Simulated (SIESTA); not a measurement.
Crystal: CrSBr.

```
Br Cr S
1.0
     3.54046    0.00000    0.00000
     0.00000    4.75547    0.00000
     0.00000    0.00000    8.39404
Br Cr S
2 2 2
Cartesian
  1.7702 2.3777 2.8040
  0.0000 0.0000 5.5901
  0.0000 2.3777 1.0178
  1.7702 0.0000 7.3762
  0.0000 0.0000 0.5918
  1.7702 2.3777 7.8023
```

The cell is a database's computed one.

Base run:

```yaml
Program: SIESTA 5.4.2
Functional: PBEsol
Potentials_or_basis: PseudoDojo 0.4 standard (PBEsol files)
Basis: DZP (energy shift 0.003 Ry; two zetas on semicore shells)
Grid_cutoff: 800 Ry
Energy_shift: 0.003 Ry
k_mesh: 8 × 6 × 3
Occupations: fermi-dirac, width 0.05 eV
Spin: collinear spin, ferromagnetic start
Starting_moments: "[0.0, 0.0, 3.0, 3.0, 0.0, 0.0] μB"
```

Its results: band gap on the k mesh 0.21 eV, direct; pressure -2.7 GPa; net moment 6.00 μB per cell; site moments Br -0.01; Cr +3.21; S -0.20 μB; largest force 0.247 eV/Å.

**Question.** The run is repeated on the same cell with these changes: functional from PBEsol to BLYP; potentials or basis from PseudoDojo 0.4 standard (PBEsol files) to PseudoDojo 0.4 standard (PBE files). What comes out?

**Answer.** Band gap on the k mesh 0.39 eV, direct; pressure 4.0 GPa; net moment 6.00 μB per cell; site moments Br +0.02; Cr +3.14; S -0.16 μB; largest force 0.436 eV/Å.

Caveats: the basis of atomic orbitals isn't converged, which shifts pressures, moduli and gaps; only a ferromagnetic start was run, and an antiferromagnetic order may lie lower in energy; the potentials were made for another functional, which shifts forces and pressure (some runs).

A k mesh can miss the band edges.

Not every run made on this cell is shown here.

Wall time of the runs with 6 atoms in the input: BLYP band structure, 2 min on one thread of AMD EPYC 9R45 (Zen 5); PBEsol band structure, 7.1 min on one thread of Intel Xeon Platinum 8375C (Ice Lake). Launch command of the longer: `siesta CrSBr.fdf > CrSBr.out 2>&1`. Each time covers all that its run computed. The hosts were shared with other jobs, which can slow a run.
